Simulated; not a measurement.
CuCl: computed DOS

```
Cu Cl
1.0
     3.91000    0.00000    0.00000
    -1.95500    3.38616    0.00000
     0.00000    0.00000    6.42000
Cu Cl
2 2
Direct
  0.33333 0.66667 0.00000
  0.66667 0.33333 0.50000
  0.33333 0.66667 0.38500
  0.66667 0.33333 0.88500
```

The cell is COD entry 9008865, as deposited and not checked against the literature; nothing was relaxed.

All numbers below come from DFT, PBE, all-electron LAPW, scalar-relativistic.

Sampling and basis: a Γ-centred 12×12×7 k mesh, Fermi–Dirac smearing of 0.03 eV, basis error target 1 meV/atom, no spin polarisation.

States per eV and cell, averaged over 0.4 eV, from -6.5 to 5.3 eV, with energies (bin centres) from the valence-band top; empty bins are left out. The partial columns, the largest 4 alone, are projections on Löwdin-orthogonalised atomic shells (those that the program's projection atoms carry: the occupied ones and, for some elements, an empty d or f shell; other empty shells have no column), summed over atoms of an element. Weights on diffuse s and p shells depend on that basis and aren't pure angular character.

```csv
E (eV),total,Cu 3d,Cl 3p,Cu 4s,Cl 3s
-6.4,0.12,0.00,0.09,0.02,0.00
-6.0,6.84,0.24,5.40,1.11,0.04
-5.6,2.38,0.17,1.85,0.31,0.03
-5.2,5.15,0.46,4.51,0.12,0.01
-4.8,13.05,1.87,11.01,0.05,0.00
-4.4,2.47,0.40,2.05,0.00,0.00
-1.6,2.81,2.76,0.01,0.01,0.00
-1.2,23.86,23.29,0.24,0.09,0.05
-0.8,13.36,12.08,0.99,0.05,0.11
-0.4,9.09,7.49,1.41,0.05,0.03
0.0,0.88,0.68,0.19,0.00,0.00
0.8,0.05,0.00,0.00,0.03,0.01
1.2,0.14,0.01,0.02,0.09,0.02
1.6,0.23,0.01,0.03,0.16,0.03
2.0,0.37,0.01,0.06,0.25,0.05
2.4,0.57,0.00,0.08,0.39,0.06
2.8,1.07,0.01,0.15,0.71,0.08
3.2,1.96,0.02,0.26,1.18,0.10
3.6,1.97,0.02,0.27,1.12,0.07
4.0,2.41,0.03,0.33,1.24,0.04
4.4,1.22,0.01,0.20,0.70,0.01
4.8,1.17,0.01,0.05,0.12,0.00
5.2,4.14,0.04,0.20,0.47,0.01
```

(1) Which of the resolved shells contributes most in the top eV of the valence band?

(2) Where is the centre of the filled Cu 3d states between -14 eV and the top of the filled states?

Answers

(1) Cu 3d, with 87 % of all states there; Cl 3p follows with 11 %.

(2) -1.28 eV from the valence-band top.

Run time: the run behind this (4 atoms in its input) took 74 s on one thread (processor not recorded). The program was a development build.
